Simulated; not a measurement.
Two runs on TiOs

The cell is COD entry 1537945, as deposited and not checked against the literature; nothing was relaxed.

First run: DFT, PBE, all-electron LAPW, scalar-relativistic.

Command: `dft run input.yaml --threads 1 --pin off --max-ram 2048MiB --backend cpu --events-out ev --progress --plain --runs-dir out` The run took 47 s on 1 thread of Intel(R) Xeon(R) Platinum 8488C (Sapphire Rapids), with other jobs on the host, peak memory 0.53 GiB.

```yaml
crystal:
  lattice:
    - [3.08, 0.0, 0.0]
    - [0.0, 3.08, 0.0]
    - [0.0, 0.0, 3.08]
  atoms:
    - { symbol: Ti, position: [0.5, 0.5, 0.5] }
    - { symbol: Os, position: [0.0, 0.0, 0.0] }
kpoints:
  mp_grid: { grid: [13, 13, 13] }
  band_path:
    path:
      - [0.0, 0.0, 0.0]
      - [0.0, 0.5, 0.0]
      - [0.5, 0.5, 0.0]
      - [0.0, 0.0, 0.0]
      - [0.5, 0.5, 0.5]
      - [0.0, 0.5, 0.0]
      - [0.5, 0.5, 0.5]
      - [0.5, 0.5, 0.0]
    npoints: 14
scf:
  occupations: { method: fermi_dirac, width: 0.03 }
hamiltonian:
  xc: pbe
  pseudopotentials: { kind: all_electron, lapw: { basis_error: 0.0005 } }
output:
  forces: true
  stress: true
  eigenvalues: true
  populations: true
  dos: { projected: true, de: 0.2, e_range: [-14, 8] }
```

Result: converged; pressure 3.52 GPa; no gap on the k mesh; 10 SCF iterations.

Spin–orbit coupling is left out, though it moves levels of the heavy atoms by tenths of an eV or more.

A second input differs as follows:

```diff
@@ -5,5 +5,5 @@
     - [0.0, 0.0, 3.08]
   atoms:
-    - { symbol: Ti, position: [0.5, 0.5, 0.5] }
+    - { symbol: Ti, position: [0.5, 0.5, 0.5], spin: 2.0 }
     - { symbol: Os, position: [0.0, 0.0, 0.0] }
 kpoints:
@@ -22,4 +22,5 @@
 scf:
   occupations: { method: fermi_dirac, width: 0.03 }
+  max_iter: 80
 hamiltonian:
   xc: pbe
@@ -30,4 +31,3 @@
   eigenvalues: true
   populations: true
-  dos: { projected: true, de: 0.2, e_range: [-14, 8] }
```

Problem. What is wrong with it, and what does the program do?

Solution. The fault is a moment without spin polarisation. The run refused before any iteration. The log ends:
```
Error: inconsistent input (magnetization.spin_polarized): false but per-atom `spin:`, `per_species`, `initial_magnetization`, `magnetic_field`, or `spin_locking` is set
```
